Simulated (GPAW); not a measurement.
The system is SiC (Moissanite).

```
CELL_PARAMETERS angstrom
3.07600 0.00000 0.00000
-1.53800 2.66389 0.00000
0.00000 0.00000 5.04800
ATOMIC_POSITIONS crystal
Si 0.66667 0.33333 0.50000
Si 0.33333 0.66667 0.00000
C 0.66667 0.33333 0.88500
C 0.33333 0.66667 0.38500
```

| Item | Value |
| --- | --- |
| Program | GPAW 26.7.0 |
| Task | relaxation of cell and atoms |
| Functional | PBE |
| Potentials or basis | GPAW PAW data sets (gpaw-data 1.2.1) |
| Cutoff | 800 eV |
| Basis | pw |
| k mesh | 7 × 7 × 4 |
| Occupations | fermi-dirac, width 0.05 eV |
| Spin | no spin polarisation |

At the start: pressure 5.0 GPa; volume 10.34 Å³/atom.

Question: Where does the relaxation end?

Answer: Over 33 steps the energy falls by 12.7 meV/atom and the volume is 10.57 Å³/atom (+2.2 %); space group P6_3mc (No. 186, to 0.05 Å).

Step by step:
```tsv
step	energy change (eV)	largest force (eV/Å)	pressure (GPa)	volume (Å³)
1	0.0000	0.7663	4.97	41.36
2	-0.0234	0.5223	4.26	41.46
3	-0.0439	0.0753	3.10	41.65
4	-0.0394	0.4154	1.65	41.93
5	-0.0412	0.3727	1.59	41.94
6	-0.0442	0.2929	1.49	41.96
7	-0.0473	0.1859	1.34	41.98
8	-0.0494	0.0646	1.17	42.01
9	-0.0498	0.0559	0.95	42.06
10	-0.0499	0.0547	0.94	42.06
11	-0.0499	0.0523	0.93	42.06
12	-0.0499	0.0487	0.91	42.07
13	-0.0500	0.0441	0.88	42.07
14	-0.0501	0.0386	0.85	42.08
15	-0.0501	0.0323	0.81	42.08
16	-0.0502	0.0255	0.77	42.09
17	-0.0503	0.0175	0.72	42.10
18	-0.0504	0.0085	0.65	42.12
19	-0.0505	0.0011	0.57	42.13
20	-0.0506	0.0102	0.46	42.15
21	-0.0507	0.0177	0.35	42.17
22	-0.0508	0.0220	0.21	42.20
23	-0.0508	0.0220	0.07	42.23
24	-0.0509	0.0167	-0.08	42.26
25	-0.0509	0.0062	-0.22	42.29
26	-0.0509	0.0060	-0.21	42.29
27	-0.0510	0.0056	-0.21	42.28
28	-0.0509	0.0051	-0.20	42.28
29	-0.0509	0.0043	-0.20	42.28
30	-0.0509	0.0035	-0.19	42.28
31	-0.0509	0.0026	-0.17	42.28
32	-0.0509	0.0016	-0.16	42.28
33	-0.0509	0.0005	-0.15	42.27
```

Final structure:
```
Si C
1.0
     3.09833    0.00000    0.00000
    -1.54916    2.68323    0.00000
     0.00000    0.00000    5.08476
Si C
2 2
Direct
  0.66667 0.33333 0.50459
  0.33333 0.66667 0.00459
  0.66667 0.33333 0.88041
  0.33333 0.66667 0.38041
```

Caveat: the real-space grid changes only in steps as the cell moves.

Cost: the PBE cell relaxation behind this (4 atoms in its input) took 3.2 min on one thread of AMD EPYC 9R45 (Zen 5). The host was shared with other jobs.
